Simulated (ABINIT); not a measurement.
# HfTeS (P3m1) in ABINIT: single point with LDA

Aim: the single point of HfTeS with LDA.

Everything below comes from runs of ABINIT 10.8.3 (patched build). Logs are shortened: lines on timing, memory, paths and dates and some standing lists are left out, and cuts for length are marked. The log counts tension as positive stress, the text compression.

## (1) Starting point

The structure is trigonal, space group P3m1 (No. 156). The conventional cell has a = 3.815 Å, b = 3.815 Å, c = 6.606 Å, α = 90.00°, β = 90.00°, γ = 120.00°. Hf (site symmetry 3m) has 3 S at 2.54 Å and 3 Te at 2.89 Å as nearest neighbours. Te (site symmetry 3m) has 3 Hf at 2.89 Å as nearest neighbours. S (site symmetry 3m) has 3 Hf at 2.54 Å as nearest neighbours.

The cell comes from a database or a generator and needn't be the stable form of this composition.

## (2) Single point, LDA

File run.abi:

```
pp_dirpath "./"
pseudos "Hf.upf, Te.upf, S.upf"

acell 3*1.0
rprim
     7.2100277070     0.0000000000     0.0000000000
    -3.6050138534     6.2440671562     0.0000000000
     0.0000000000     0.0000000000    12.4837503394
ntypat 3
znucl 72 52 16
natom 3
typat 1 2 3
xcart
    -0.0000000003     4.1627114377     0.3727838853
     0.0000000000     0.0000000000     9.3306697190
     3.6050138539     2.0813557185     2.7803092189

ecut 35.0

kptopt 1
ngkpt 6 6 3
nshiftk 1
shiftk 0.0 0.0 0.0

ixc 7

nband 21
occopt 3
tsmear 0.05 eV

nstep 100
tolvrs 1.0e-10

iomode 3
prtwf 0
prteig 0
prtebands 0
prtden 1
prtvha 1
prtvclmb 1
prtpot 1
prtelf 1
```

Potentials or basis: PseudoDojo NC SR LDA v0.4.1 standard.

On the command line:

```console
$ mpirun --bind-to none -np 4 abinit run.abi > log 2>&1
```

run.abo:

```text
.Version 10.8.3 of ABINIT
 Symmetries : space group P3 m 1 (#156); Bravais hP (primitive hexag.)
================================================================================
 Values of the parameters that define the memory need of the present run
     intxc =       0    ionmov =       0      iscf =       7    lmnmax =       8
     lnmax =       8     mgfft =      72  mpssoang =       4    mqgrid =    3325
     natom =       3  nloc_mem =       1    nspden =       1   nspinor =       1
    nsppol =       1      nsym =       6    n1xccc =    2501    ntypat =       3
    occopt =       3   xclevel =       1
       mpw =        5583          nfft =      115200          nkpt =          17
================================================================================
================================================================================

--------------------------------------------------------------------------------
------------- Echo of variables that govern the present computation ------------
--------------------------------------------------------------------------------
 -outvars: echo values of preprocessed input variables --------
            acell      1.0000000000E+00  1.0000000000E+00  1.0000000000E+00 Bohr
              amu      1.78490000E+02  1.27600000E+02  3.20660000E+01
             ecut      3.50000000E+01 Hartree
              ixc           7
         kptrlatt        6    0    0      0    6    0      0    0    3
          kptrlen      3.74512510E+01
            natom           3
            nband          21
            ngfft          40      40      72
             nkpt          17
            nstep         100
             nsym           6
           ntypat           3
           occopt           3
        prtebands           0
           prteig           0
           prtelf           1
           prtpot           1
         prtvclmb           1
           prtvha           1
            prtwf           0
            rprim      7.2100277070E+00  0.0000000000E+00  0.0000000000E+00
                      -3.6050138534E+00  6.2440671562E+00  0.0000000000E+00
                       0.0000000000E+00  0.0000000000E+00  1.2483750339E+01
          spgroup         156
           tolvrs      1.00000000E-10
           tsmear      1.83746611E-03 Hartree
            typat      1  2  3
           xangst     -1.5875312794E-10  2.2028120269E+00  1.9726873656E-01
                      -1.9403192537E-10  1.2347482420E-10  4.9375777744E+00
                       1.9076911748E+00  1.1014060135E+00  1.4712762769E+00
            xcart     -2.9999993344E-10  4.1627114377E+00  3.7278388530E-01
                      -3.6666719862E-10  2.3333360118E-10  9.3306697190E+00
                       3.6050138532E+00  2.0813557190E+00  2.7803092189E+00
             xred      3.3333333330E-01  6.6666666670E-01  2.9861530002E-02
[... 136 lines left out ...]
      -0.000000000032      0.000000000037      0.747425209999
       0.666666666634      0.333333333371      0.222714260003
 rms dE/dt=  3.4722E-02; max dE/dt=  8.4995E-02; dE/dt below (all hartree)
    1      -0.000000000000      0.000000000000     -0.039833455727
    2      -0.000000000000      0.000000000000     -0.045161728663
    3      -0.000000000000      0.000000000000      0.084994777960

 cartesian coordinates (angstrom) at end:
    1     -0.00000000015875     2.20281202690169     0.19726873655881
    2     -0.00000000019403     0.00000000012347     4.93757777440779
    3      1.90769117479121     1.10140601351258     1.47127627690727

 cartesian forces (hartree/bohr) at end:
    1     -0.00000000000000     0.00000000000000     0.00319081359104
    2     -0.00000000000000     0.00000000000000     0.00361763027606
    3      0.00000000000000    -0.00000000000000    -0.00680844386711
 frms,max,avg= 2.7813555E-03 6.8084439E-03   0.000E+00  0.000E+00  1.085E-08 h/b

 cartesian forces (eV/Angstrom) at end:
    1     -0.00000000000000     0.00000000000000     0.16407823189436
    2     -0.00000000000000     0.00000000000000     0.18602602828615
    3      0.00000000000000    -0.00000000000000    -0.35010426018051
 frms,max,avg= 1.4302305E-01 3.5010426E-01   0.000E+00  0.000E+00  5.580E-07 e/A
 length scales=  1.000000000000  1.000000000000  1.000000000000 bohr
              =  0.529177210544  0.529177210544  0.529177210544 angstroms
 Fermi (or HOMO) energy (hartree) =   0.19422   Average Vxc (hartree)=  -0.36721
 Eigenvalues (hartree) for nkpt=  17  k points:
 kpt#   1, nband= 21, wtk=  0.00926, kpt=  0.0000  0.0000  0.0000 (reduced coord)
  -2.12572   -1.14321   -1.14321   -1.14220   -1.14220   -1.14168   -0.97213   -0.97090
  -0.97090   -0.30995   -0.23005   -0.00682    0.05457    0.05457    0.15072    0.19740
   0.19740    0.21878    0.21878    0.24253    0.30529
      occupation numbers for kpt#   1
   2.00000    2.00000    2.00000    2.00000    2.00000    2.00000    2.00000    2.00000
   2.00000    2.00000    2.00000    2.00000    2.00000    2.00000    2.00000    0.30031
   0.30031    0.00000    0.00000    0.00000    0.00000
 prteigrs : prtvol=0 or 1, do not print more k-points.

--- !EnergyTerms
iteration_state     : {dtset: 1, }
comment             : Components of total free energy in Hartree
kinetic             :  7.49913302448539E+01
hartree             :  4.71502667034947E+01
xc                  : -4.15490012193847E+01
Ewald energy        : -9.31701936420366E+01
psp_core            :  4.03753193055350E+00
local_psp           : -1.38969559599881E+02
non_local_psp       : -2.47551634885783E+01
internal            : -1.72264789070979E+02
'-kT*entropy'       : -4.37176076030634E-04
total_energy        : -1.72265226247055E+02
total_energy_eV     : -4.68757560815990E+03
band_energy         : -2.16231005277587E+01
...

 Cartesian components of stress tensor (hartree/bohr^3)
  sigma(1 1)=  1.75667365E-04  sigma(3 2)=  0.00000000E+00
  sigma(2 2)=  1.75667365E-04  sigma(3 1)=  0.00000000E+00
  sigma(3 3)=  9.98597185E-05  sigma(2 1)= -1.17867309E-13

-Cartesian components of stress tensor (GPa)         [Pressure= -4.4249E+00 GPa]
- sigma(1 1)=  5.16831232E+00  sigma(3 2)=  0.00000000E+00
- sigma(2 2)=  5.16831232E+00  sigma(3 1)=  0.00000000E+00
- sigma(3 3)=  2.93797435E+00  sigma(2 1)= -3.46777594E-09

== END DATASET(S) ==============================================================
================================================================================

 -outvars: echo values of variables after computation  --------
            acell      1.0000000000E+00  1.0000000000E+00  1.0000000000E+00 Bohr
           etotal     -1.7226522625E+02
            fcart     -7.6247751336E-29  1.3206497928E-28  3.1908135910E-03
                      -4.5904258457E-29  7.9508507933E-29  3.6176302761E-03
                       1.2215200979E-28 -2.1157348721E-28 -6.8084438671E-03
            rprim      7.2100277070E+00  0.0000000000E+00  0.0000000000E+00
                      -3.6050138534E+00  6.2440671562E+00  0.0000000000E+00
                       0.0000000000E+00  0.0000000000E+00  1.2483750339E+01
           strten      1.7566736524E-04  1.7566736536E-04  9.9859718527E-05
                       0.0000000000E+00  0.0000000000E+00 -1.1786730852E-13
           xangst     -1.5875312794E-10  2.2028120269E+00  1.9726873656E-01
                      -1.9403192537E-10  1.2347482420E-10  4.9375777744E+00
                       1.9076911748E+00  1.1014060135E+00  1.4712762769E+00
             xred      3.3333333330E-01  6.6666666670E-01  2.9861530002E-02
                      -3.2170747547E-11  3.7368848756E-11  7.4742521000E-01
                       6.6666666663E-01  3.3333333337E-01  2.2271426000E-01
 Calculation completed.
```

Wall time 36 s (4 MPI ranks of Arm Neoverse V1, shared host); peak memory 0.32 GiB.

Results:

```
Free energy                                           : -4687.5756 eV
Pressure                                              : -4.4 GPa
Largest force                                         : 0.350 eV/Å
Band gap on the k mesh                                : none (metal or under the smearing width)
Valence electrons inside the program's atomic spheres : Hf 8.36; Te 11.99; S 3.92
```

Forces on the atoms (eV/Å):
```
Hf   0.000  0.000  0.164
Te   0.000  0.000  0.186
S    0.000  0.000 -0.350
```

Stress tensor (GPa, compression positive):
```
-5.17  0.00  0.00
 0.00 -5.17  0.00
 0.00  0.00 -2.94
```
